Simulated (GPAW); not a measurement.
Runs of GPAW 26.7.0 on Te2Pd (Merenskyite). It takes space group P-3m1 (No. 164, trigonal). Conventional cell: a = 4.037 Å, b = 4.037 Å, c = 5.126 Å, α = 90.00°, β = 90.00°, γ = 120.00°. Around Te (site symmetry 3m) lie 3 Pd at 2.66 Å. Around Pd (site symmetry -3m) lie 6 Te at 2.66 Å. 

```csv
task,level,potentials or basis,spin,cell,band path,band points,spin axis theta (degrees),spin axis phi (degrees),eigensolver,pressure (GPa),largest force (eV/Å)
band structure,BP86,"PAW data sets generated in the run's folder for this functional, pw","SOC, no magnetisation",as given,"GMKGALHA,LM,KH",100,54.7,45,-,7.0,(a)
band structure,TPSS,"GPAW PAW data sets (gpaw-data 1.2.1), pw","SOC, no magnetisation",as given,"GMKGALHA,LM,KH",80,0,0,davidson,4.8,0.83
band structure,optB88-vdW,"GPAW PAW data sets (gpaw-data 1.2.1), pw","SOC, no magnetisation",as given,"GMKGALHA,LM,KH",100,90,45,-,-,1.23
band structure,RPBE,"the program's PAW data sets (release 1.2.1) made for this functional, pw","SOC, no magnetisation",as given,"GMKGALHA,LM,KH",60,54.7,45,-,(b),1.01
relaxation of cell and atoms,revPBE+D4,"the program's PAW data sets (release 1.2.1) made for this functional, pw",off,relaxed,-,-,-,-,-,0.0,0.01
```

Alike in all rows: k mesh 6 × 6 × 4; cutoff (eV) 600; smearing fermi-dirac 0.05 eV.

Problem. Fill in the values left out.

Solution. (a) 0.94; (b) 8.4.

Caveats: spin-orbit coupling was added after a scalar SCF, so levels and gaps hold it while energy, forces, pressure and moments don't (some runs); the cell's inner coordinates are idealised or old, which leaves forces on the atoms (some runs); the PAW data sets were made with another functional, which shifts forces and pressure a little (some runs); the real-space grid changes only in steps as the cell moves (some runs); pairwise dispersion overbinds metals, which lowers pressure and volume (some runs).

Runs at the PBE level aren't shown here.

Wall-clock times with 3 atoms in the input: RPBE band structure, 1.9 min; BP86 band structure, 2.5 min; optB88-vdW band structure, 2.6 min; revPBE+D4 cell relaxation, 12 min; TPSS band structure, 13 min. They ran on one thread of AMD EPYC 7R43 (Zen 3) or Arm Neoverse N1. Each time covers all that its run computed. The hosts were shared with other jobs, which can slow a run.
